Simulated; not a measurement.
The system is InAs.

```
In As
1.0
     4.31140    0.00000    0.00000
    -2.15570    3.73378    0.00000
     0.00000    0.00000    7.08879
In As
2 2
Direct
  0.33333 0.66667 0.00059
  0.66667 0.33333 0.50059
  0.33333 0.66667 0.37491
  0.66667 0.33333 0.87491
```

Measurements of this composition are mostly on another form, of space group No. 216.

Base run:

| Quantity | Value |
| --- | --- |
| Program | unnamed code |
| Functional | PBE |
| Potentials or basis | built-in PAW |
| Cutoff | 420 eV (not typed: the program's choice for these potentials) |
| k mesh | 7 × 7 × 4 |
| Occupations | gaussian, width 0.03 eV |
| Spin | no spin polarisation |

Its results: band gap on the k mesh none (metal or under the smearing width); pressure 2.0 GPa.

Q: The run is repeated on the same cell with these changes: functional from PBE to LDA; occupations from gaussian, width 0.03 eV to fermi-dirac, width 0.05 eV. What comes out?

A: Band gap on the k mesh none (metal or under the smearing width); pressure -2.3 GPa.

Caveats: this crystal is a semiconductor, whose small gap the functional closes, so the metal is an error of the method; spin-orbit coupling is left out, which moves the levels of the heavy elements (some runs); the PAW data sets come from PBE, with cores solved anew for the run's functional, which leaves a small shift of forces and pressure (some runs).

Wall times with 4 atoms in the input: PBE single point, 7.9 s; LDA band structure, 22 s. They ran on 2 threads of Intel Xeon at 2.5 GHz (Skylake/Cascade Lake). Launch command: `dft run input.yaml --threads 2 --pin off --max-ram 5632MiB --backend cpu --events-out ev --progress --plain --runs-dir out`. The times give a sense of scale, and aren't a controlled comparison. The hosts were shared with other jobs. The program was a development build.
